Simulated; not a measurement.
## TaS2: eigenvalues along the path

```
CELL_PARAMETERS angstrom
3.31400 0.03314 0.03314
-1.62830 2.85344 0.01213
0.12097 0.12097 12.09700
ATOMIC_POSITIONS crystal
Ta 0.00000 0.00000 0.25000
Ta 0.00000 0.00000 0.75000
S 0.33333 0.66667 0.12120
S 0.66667 0.33333 0.62120
S 0.33333 0.66667 0.37880
S 0.66667 0.33333 0.87880
```

Atoms are numbered in the order listed.

The cell is COD entry 9007815, as deposited and not checked against the literature; nothing was relaxed. The listed cell was then made from it by scaling, straining or moving an atom.

No spin–orbit coupling, which matters for the heavy atoms here.

The calculation used DFT, PBEsol, all-electron LAPW, scalar-relativistic.

Numerical set-up: a Γ-centred 7×7×2 k mesh, Fermi–Dirac smearing of 0.01 eV, basis error target 0.5 meV/atom, no spin polarisation; the mesh is coarse along some axis.

Path points, in fractions of the reciprocal vectors: Γ (0.000, 0.000, 0.000), X (0.000, -0.500, 0.000), Y (0.000, 0.000, 0.500), Z (-0.500, 0.000, 0.000), R2 (-0.500, 0.500, -0.500), T2 (-0.500, 0.000, -0.500), U2 (-0.500, 0.500, 0.000). Levels in eV from the Fermi level; bands 41 to 84, counted from the lowest band of the run. The gap is zero.

```
# k(1/Å) point b41 b42 b43 b44 b45 b46 b47 b48 b49 b50 b51 b52 b53 b54 b55 b56 b57 b58 b59 b60 b61 b62 b63 b64 b65 b66 b67 b68 b69 b70 b71 b72 b73 b74 b75 b76 b77 b78 b79 b80 b81 b82 b83 b84
0.000 Γ -19.71 -19.71 -19.68 -19.68 -19.67 -19.67 -19.67 -19.67 -19.67 -19.67 -19.66 -19.66 -19.66 -19.66 -14.24 -13.96 -12.76 -12.25 -6.29 -5.05 -2.71 -2.53 -2.48 -2.35 -2.31 -1.34 -1.31 -1.26 -1.23 -0.17 0.60 1.69 3.05 3.19 3.24 3.32 3.35 3.46 3.50 3.61 4.68 4.98 7.81 8.29
0.219 - -19.70 -19.70 -19.68 -19.68 -19.67 -19.67 -19.67 -19.67 -19.67 -19.67 -19.66 -19.66 -19.66 -19.66 -14.09 -13.82 -12.71 -12.21 -6.11 -4.88 -2.97 -2.85 -2.80 -2.32 -2.28 -1.72 -1.55 -1.48 -1.31 -0.18 0.55 1.28 3.04 3.11 3.17 3.35 3.44 3.48 3.59 3.73 5.38 5.67 8.48 8.85
0.438 - -19.70 -19.70 -19.68 -19.68 -19.68 -19.68 -19.67 -19.67 -19.67 -19.67 -19.66 -19.66 -19.66 -19.66 -13.69 -13.42 -12.56 -12.13 -5.65 -4.48 -3.81 -3.67 -3.38 -2.54 -2.08 -2.04 -1.95 -1.91 -1.60 -0.40 0.17 0.51 2.67 2.98 3.26 3.36 3.70 3.85 4.11 4.39 6.67 7.21 8.38 8.79
0.657 - -19.69 -19.69 -19.69 -19.69 -19.68 -19.68 -19.67 -19.67 -19.66 -19.66 -19.66 -19.66 -19.66 -19.66 -13.14 -12.90 -12.34 -12.01 -5.34 -4.84 -4.29 -4.02 -3.85 -3.36 -2.56 -2.43 -1.98 -1.67 -1.52 -0.68 -0.40 -0.11 2.86 3.08 3.31 3.73 3.93 4.34 4.65 5.05 6.50 7.93 8.09 8.24
0.876 - -19.69 -19.69 -19.69 -19.69 -19.68 -19.68 -19.67 -19.67 -19.66 -19.66 -19.66 -19.66 -19.66 -19.66 -12.60 -12.44 -12.14 -11.93 -5.72 -5.53 -4.57 -4.07 -3.97 -3.74 -2.89 -2.75 -2.19 -1.44 -1.21 -0.86 -0.55 -0.22 3.37 3.42 3.56 3.97 4.08 4.70 4.92 5.47 5.73 6.43 7.87 8.12
1.095 X -19.69 -19.69 -19.69 -19.69 -19.68 -19.68 -19.67 -19.67 -19.66 -19.66 -19.66 -19.66 -19.66 -19.66 -12.36 -12.26 -12.05 -11.90 -5.94 -5.80 -4.78 -4.21 -3.90 -3.82 -3.00 -2.86 -2.24 -1.36 -1.11 -0.92 -0.46 -0.11 3.63 3.68 3.93 4.07 4.13 4.88 4.89 5.01 5.62 5.82 7.47 8.46
1.319 - -19.69 -19.69 -19.69 -19.69 -19.68 -19.68 -19.67 -19.67 -19.66 -19.66 -19.66 -19.66 -19.66 -19.66 -12.60 -12.45 -12.13 -11.93 -5.71 -5.53 -4.56 -4.13 -3.90 -3.76 -2.88 -2.75 -2.16 -1.43 -1.21 -0.93 -0.51 -0.23 3.37 3.43 3.57 3.93 4.11 4.71 4.93 5.46 5.74 6.45 7.85 8.03
1.543 - -19.69 -19.69 -19.69 -19.69 -19.68 -19.68 -19.67 -19.67 -19.66 -19.66 -19.66 -19.66 -19.66 -19.66 -13.11 -12.94 -12.29 -12.05 -5.29 -4.86 -4.30 -4.19 -3.71 -3.37 -2.55 -2.44 -1.87 -1.65 -1.53 -0.88 -0.30 -0.13 2.92 3.09 3.29 3.58 4.04 4.34 4.67 5.03 6.60 7.77 7.97 8.28
1.767 - -19.70 -19.70 -19.68 -19.68 -19.68 -19.68 -19.67 -19.67 -19.67 -19.67 -19.66 -19.66 -19.66 -19.66 -13.64 -13.50 -12.44 -12.22 -5.47 -4.86 -3.80 -3.71 -3.04 -2.60 -2.09 -2.00 -1.98 -1.90 -1.41 -0.80 0.34 0.46 2.81 3.00 3.21 3.27 3.73 3.84 4.16 4.36 6.78 7.10 8.49 8.92
1.991 - -19.70 -19.70 -19.68 -19.68 -19.67 -19.67 -19.67 -19.67 -19.67 -19.67 -19.66 -19.66 -19.66 -19.66 -14.01 -13.94 -12.51 -12.38 -5.76 -5.43 -2.90 -2.88 -2.34 -2.30 -2.20 -1.87 -1.53 -1.50 -1.15 -0.93 1.03 1.14 3.10 3.13 3.18 3.34 3.40 3.52 3.58 3.70 5.49 5.57 8.53 8.65
2.215 Y -19.71 -19.71 -19.68 -19.68 -19.67 -19.67 -19.67 -19.67 -19.67 -19.67 -19.66 -19.66 -19.66 -19.66 -14.12 -14.12 -12.49 -12.49 -5.77 -5.77 -2.56 -2.56 -2.34 -2.33 -1.55 -1.53 -1.33 -1.30 -1.24 -1.24 1.38 1.39 3.07 3.15 3.25 3.32 3.34 3.42 3.53 3.64 4.84 4.84 8.00 8.00
2.267 - -19.71 -19.71 -19.68 -19.68 -19.67 -19.67 -19.67 -19.67 -19.67 -19.67 -19.66 -19.66 -19.66 -19.66 -14.16 -14.07 -12.57 -12.41 -5.94 -5.58 -2.57 -2.55 -2.34 -2.33 -1.84 -1.34 -1.32 -1.25 -1.25 -1.16 1.24 1.50 3.07 3.16 3.25 3.32 3.34 3.42 3.53 3.63 4.79 4.89 7.93 8.08
2.319 - -19.71 -19.71 -19.68 -19.68 -19.67 -19.67 -19.67 -19.67 -19.67 -19.67 -19.66 -19.66 -19.66 -19.66 -14.19 -14.03 -12.65 -12.35 -6.09 -5.39 -2.59 -2.54 -2.35 -2.32 -2.12 -1.34 -1.31 -1.26 -1.24 -0.85 1.06 1.58 3.06 3.17 3.24 3.32 3.35 3.43 3.53 3.63 4.75 4.93 7.88 8.16
2.371 - -19.71 -19.71 -19.68 -19.68 -19.67 -19.67 -19.67 -19.67 -19.67 -19.67 -19.66 -19.66 -19.66 -19.66 -14.22 -13.99 -12.71 -12.29 -6.20 -5.22 -2.62 -2.54 -2.35 -2.34 -2.32 -1.34 -1.31 -1.26 -1.23 -0.54 0.87 1.64 3.06 3.18 3.24 3.32 3.35 3.44 3.52 3.62 4.71 4.96 7.84 8.23
2.423 - -19.71 -19.71 -19.68 -19.68 -19.67 -19.67 -19.67 -19.67 -19.67 -19.67 -19.66 -19.66 -19.66 -19.66 -14.23 -13.97 -12.75 -12.26 -6.26 -5.10 -2.67 -2.53 -2.45 -2.35 -2.31 -1.34 -1.31 -1.26 -1.23 -0.29 0.69 1.68 3.05 3.19 3.24 3.32 3.35 3.45 3.50 3.61 4.69 4.98 7.82 8.27
2.475 Γ -19.71 -19.71 -19.68 -19.68 -19.67 -19.67 -19.67 -19.67 -19.67 -19.67 -19.66 -19.66 -19.66 -19.66 -14.24 -13.96 -12.76 -12.25 -6.29 -5.05 -2.71 -2.53 -2.48 -2.35 -2.31 -1.34 -1.31 -1.26 -1.23 -0.17 0.60 1.69 3.05 3.19 3.24 3.32 3.35 3.46 3.50 3.61 4.68 4.98 7.81 8.29
2.692 - -19.70 -19.70 -19.68 -19.68 -19.67 -19.67 -19.67 -19.67 -19.67 -19.67 -19.66 -19.66 -19.66 -19.66 -14.10 -13.82 -12.71 -12.22 -6.11 -4.89 -3.03 -2.92 -2.80 -2.25 -2.19 -1.76 -1.50 -1.43 -1.34 -0.19 0.54 1.27 2.95 3.17 3.23 3.29 3.45 3.51 3.58 3.80 5.37 5.64 8.45 8.81
2.909 - -19.70 -19.70 -19.68 -19.68 -19.68 -19.68 -19.67 -19.67 -19.67 -19.67 -19.66 -19.66 -19.66 -19.66 -13.70 -13.44 -12.56 -12.14 -5.66 -4.49 -3.87 -3.72 -3.39 -2.56 -2.02 -1.97 -1.86 -1.81 -1.63 -0.42 0.14 0.49 2.63 3.10 3.34 3.36 3.65 3.85 4.16 4.43 6.67 7.14 8.33 8.77
3.126 - -19.69 -19.69 -19.69 -19.69 -19.68 -19.68 -19.67 -19.67 -19.67 -19.67 -19.66 -19.66 -19.66 -19.66 -13.16 -12.92 -12.36 -12.03 -5.36 -4.86 -4.33 -4.03 -3.89 -3.38 -2.46 -2.34 -2.00 -1.58 -1.43 -0.71 -0.44 -0.12 2.84 3.15 3.38 3.73 3.91 4.37 4.69 5.08 6.52 7.89 8.07 8.19
3.344 - -19.69 -19.69 -19.69 -19.69 -19.68 -19.68 -19.67 -19.67 -19.67 -19.67 -19.66 -19.66 -19.66 -19.66 -12.64 -12.47 -12.17 -11.95 -5.74 -5.55 -4.56 -4.10 -3.97 -3.76 -2.78 -2.65 -2.22 -1.34 -1.12 -0.89 -0.59 -0.23 3.38 3.44 3.58 3.98 4.06 4.75 4.97 5.51 5.70 6.40 7.92 8.12
3.561 Z -19.69 -19.69 -19.69 -19.69 -19.68 -19.68 -19.67 -19.67 -19.66 -19.66 -19.66 -19.66 -19.66 -19.66 -12.40 -12.30 -12.09 -11.93 -5.97 -5.82 -4.77 -4.20 -3.91 -3.84 -2.89 -2.76 -2.28 -1.26 -1.01 -0.95 -0.51 -0.12 3.64 3.70 3.95 4.03 4.09 4.82 4.95 5.06 5.65 5.82 7.54 8.41
3.787 - -19.69 -19.69 -19.69 -19.69 -19.68 -19.68 -19.67 -19.67 -19.67 -19.67 -19.66 -19.66 -19.66 -19.66 -12.41 -12.29 -12.07 -11.92 -5.75 -5.64 -4.75 -4.34 -3.93 -3.76 -3.00 -2.74 -2.10 -1.91 -1.62 -1.06 -0.23 0.06 3.36 3.54 3.99 4.15 4.27 4.72 4.99 5.27 5.60 6.43 8.17 8.50
4.013 - -19.69 -19.69 -19.69 -19.69 -19.68 -19.68 -19.67 -19.67 -19.67 -19.67 -19.66 -19.66 -19.66 -19.66 -12.41 -12.28 -12.04 -11.89 -5.32 -5.19 -4.70 -4.58 -3.98 -3.61 -3.18 -2.78 -2.69 -2.58 -1.73 -1.27 0.02 0.14 2.97 3.36 3.96 4.08 4.36 4.48 5.37 5.56 6.42 7.27 8.00 8.52
4.239 - -19.69 -19.69 -19.69 -19.69 -19.68 -19.68 -19.67 -19.67 -19.66 -19.66 -19.66 -19.66 -19.66 -19.66 -12.37 -12.28 -12.00 -11.88 -5.27 -5.18 -4.71 -4.62 -3.90 -3.62 -3.13 -2.83 -2.83 -2.70 -1.69 -1.29 0.06 0.16 3.03 3.31 3.93 4.01 4.42 4.46 5.29 5.45 6.67 7.25 7.94 8.50
4.465 - -19.69 -19.69 -19.69 -19.69 -19.68 -19.68 -19.67 -19.67 -19.66 -19.66 -19.66 -19.66 -19.66 -19.66 -12.32 -12.28 -11.96 -11.90 -5.66 -5.61 -4.70 -4.58 -3.81 -3.73 -3.04 -2.97 -2.00 -1.91 -1.73 -1.38 -0.05 0.05 3.48 3.57 3.94 4.01 4.48 4.57 4.88 5.02 6.05 6.35 7.94 8.27
4.691 R2 -19.69 -19.69 -19.69 -19.69 -19.68 -19.68 -19.67 -19.67 -19.66 -19.66 -19.66 -19.66 -19.66 -19.66 -12.29 -12.28 -11.94 -11.93 -5.83 -5.83 -4.62 -4.61 -3.78 -3.74 -3.04 -3.04 -1.64 -1.63 -1.33 -1.32 -0.19 -0.16 3.70 3.70 3.95 3.99 4.31 4.31 5.21 5.24 5.75 5.75 7.49 7.54
4.917 - -19.69 -19.69 -19.69 -19.69 -19.68 -19.68 -19.67 -19.67 -19.66 -19.66 -19.66 -19.66 -19.66 -19.66 -12.53 -12.48 -12.03 -11.96 -5.61 -5.56 -4.50 -4.38 -3.78 -3.69 -2.95 -2.90 -1.77 -1.45 -1.41 -1.35 -0.33 -0.26 3.44 3.48 3.53 3.71 4.38 4.50 5.06 5.23 6.15 6.40 7.59 7.67
5.144 - -19.69 -19.69 -19.69 -19.69 -19.68 -19.68 -19.67 -19.67 -19.67 -19.67 -19.66 -19.66 -19.66 -19.66 -13.08 -12.94 -12.25 -12.05 -5.21 -4.90 -4.29 -4.21 -3.60 -3.37 -2.62 -2.55 -1.78 -1.68 -1.63 -1.00 -0.26 -0.13 3.00 3.06 3.20 3.46 4.15 4.31 4.71 4.93 6.73 7.56 8.01 8.14
5.371 - -19.70 -19.70 -19.68 -19.68 -19.67 -19.67 -19.67 -19.67 -19.67 -19.67 -19.66 -19.66 -19.66 -19.66 -13.66 -13.45 -12.50 -12.15 -5.56 -4.65 -3.75 -3.65 -3.18 -2.55 -2.13 -2.11 -2.03 -2.01 -1.51 -0.55 0.27 0.51 2.79 2.92 3.15 3.31 3.76 3.83 4.11 4.31 6.71 7.22 8.50 8.90
5.597 - -19.70 -19.70 -19.68 -19.68 -19.67 -19.67 -19.67 -19.67 -19.67 -19.67 -19.66 -19.66 -19.66 -19.66 -14.09 -13.82 -12.69 -12.22 -6.08 -4.92 -2.86 -2.78 -2.76 -2.40 -2.38 -1.69 -1.59 -1.52 -1.28 -0.24 0.61 1.29 3.06 3.12 3.18 3.37 3.41 3.45 3.60 3.64 5.40 5.69 8.51 8.85
5.824 Γ -19.71 -19.71 -19.68 -19.68 -19.67 -19.67 -19.67 -19.67 -19.67 -19.67 -19.66 -19.66 -19.66 -19.66 -14.24 -13.96 -12.76 -12.25 -6.29 -5.05 -2.71 -2.53 -2.48 -2.35 -2.31 -1.34 -1.31 -1.26 -1.23 -0.17 0.60 1.69 3.05 3.19 3.24 3.32 3.35 3.46 3.50 3.61 4.68 4.98 7.81 8.29
6.045 - -19.70 -19.70 -19.68 -19.68 -19.67 -19.67 -19.67 -19.67 -19.67 -19.67 -19.66 -19.66 -19.66 -19.66 -14.09 -13.83 -12.70 -12.23 -6.10 -4.93 -3.02 -2.92 -2.75 -2.25 -2.20 -1.77 -1.50 -1.43 -1.34 -0.24 0.57 1.27 2.97 3.17 3.24 3.29 3.43 3.50 3.60 3.79 5.37 5.64 8.46 8.76
6.267 - -19.70 -19.70 -19.68 -19.68 -19.68 -19.68 -19.67 -19.67 -19.67 -19.67 -19.66 -19.66 -19.66 -19.66 -13.69 -13.46 -12.53 -12.16 -5.60 -4.66 -3.85 -3.75 -3.21 -2.60 -2.02 -1.97 -1.86 -1.81 -1.57 -0.56 0.18 0.49 2.71 3.13 3.26 3.32 3.66 3.86 4.20 4.40 6.72 7.10 8.40 8.86
6.489 - -19.69 -19.69 -19.69 -19.69 -19.68 -19.68 -19.67 -19.67 -19.67 -19.67 -19.66 -19.66 -19.66 -19.66 -13.13 -12.97 -12.30 -12.07 -5.25 -4.94 -4.39 -4.26 -3.63 -3.40 -2.44 -2.38 -1.80 -1.53 -1.46 -1.03 -0.33 -0.11 2.98 3.20 3.31 3.43 4.14 4.35 4.80 4.99 6.79 7.50 8.02 8.07
6.711 - -19.69 -19.69 -19.69 -19.69 -19.68 -19.68 -19.67 -19.67 -19.67 -19.67 -19.66 -19.66 -19.66 -19.66 -12.61 -12.53 -12.10 -12.00 -5.66 -5.60 -4.52 -4.41 -3.88 -3.67 -2.74 -2.70 -1.84 -1.44 -1.25 -1.20 -0.40 -0.24 3.48 3.49 3.53 3.70 4.43 4.51 5.17 5.31 6.13 6.32 7.65 7.74
6.933 T2 -19.69 -19.69 -19.69 -19.69 -19.68 -19.68 -19.67 -19.67 -19.66 -19.66 -19.66 -19.66 -19.66 -19.66 -12.37 -12.35 -12.01 -11.99 -5.88 -5.88 -4.63 -4.59 -3.86 -3.71 -2.83 -2.83 -1.72 -1.67 -1.14 -1.12 -0.29 -0.15 3.67 3.67 3.94 4.01 4.25 4.35 5.32 5.36 5.69 5.75 7.53 7.71
7.157 - -19.69 -19.69 -19.69 -19.69 -19.68 -19.68 -19.67 -19.67 -19.67 -19.67 -19.66 -19.66 -19.66 -19.66 -12.39 -12.33 -12.02 -11.95 -5.70 -5.66 -4.69 -4.57 -3.88 -3.72 -2.92 -2.81 -1.86 -1.78 -1.65 -1.48 -0.09 0.03 3.44 3.50 4.00 4.07 4.48 4.61 4.91 5.10 6.06 6.31 8.11 8.28
7.381 - -19.69 -19.69 -19.69 -19.69 -19.68 -19.68 -19.67 -19.67 -19.67 -19.67 -19.66 -19.66 -19.66 -19.66 -12.40 -12.30 -12.02 -11.90 -5.30 -5.20 -4.70 -4.62 -3.94 -3.65 -3.11 -2.77 -2.74 -2.61 -1.65 -1.35 0.05 0.14 3.02 3.30 3.96 4.04 4.41 4.49 5.35 5.46 6.62 7.27 7.93 8.50
7.605 - -19.69 -19.69 -19.69 -19.69 -19.68 -19.68 -19.67 -19.67 -19.66 -19.66 -19.66 -19.66 -19.66 -19.66 -12.38 -12.26 -12.02 -11.87 -5.30 -5.16 -4.72 -4.59 -3.94 -3.58 -3.20 -2.85 -2.76 -2.67 -1.76 -1.23 0.04 0.17 2.98 3.37 3.93 4.05 4.36 4.46 5.30 5.56 6.48 7.19 8.05 8.58
7.829 - -19.69 -19.69 -19.69 -19.69 -19.68 -19.68 -19.67 -19.67 -19.66 -19.66 -19.66 -19.66 -19.66 -19.66 -12.34 -12.23 -12.02 -11.87 -5.70 -5.59 -4.77 -4.37 -3.87 -3.73 -3.14 -2.87 -2.15 -2.01 -1.77 -1.01 -0.19 0.09 3.42 3.60 3.92 4.11 4.28 4.66 4.90 5.35 5.52 6.43 8.05 8.45
8.053 U2 -19.69 -19.69 -19.69 -19.69 -19.68 -19.68 -19.67 -19.67 -19.66 -19.66 -19.66 -19.66 -19.66 -19.66 -12.32 -12.23 -12.02 -11.87 -5.92 -5.77 -4.79 -4.21 -3.88 -3.80 -3.11 -2.96 -2.22 -1.46 -1.20 -0.90 -0.41 -0.11 3.68 3.73 3.91 4.06 4.11 4.86 4.91 4.93 5.59 5.81 7.41 8.41
```

Cost: the run behind this (6 atoms in its input) took 1.9 min of wall time on 2 threads of Arm Neoverse V1, with a peak memory of 1.1 GiB. Launch command: `dft run input.yaml --threads 2 --pin off --max-ram 8192MiB --backend cpu --events-out ev --progress --plain --runs-dir out`. The host was shared, so the time is rough. The program was a development build.
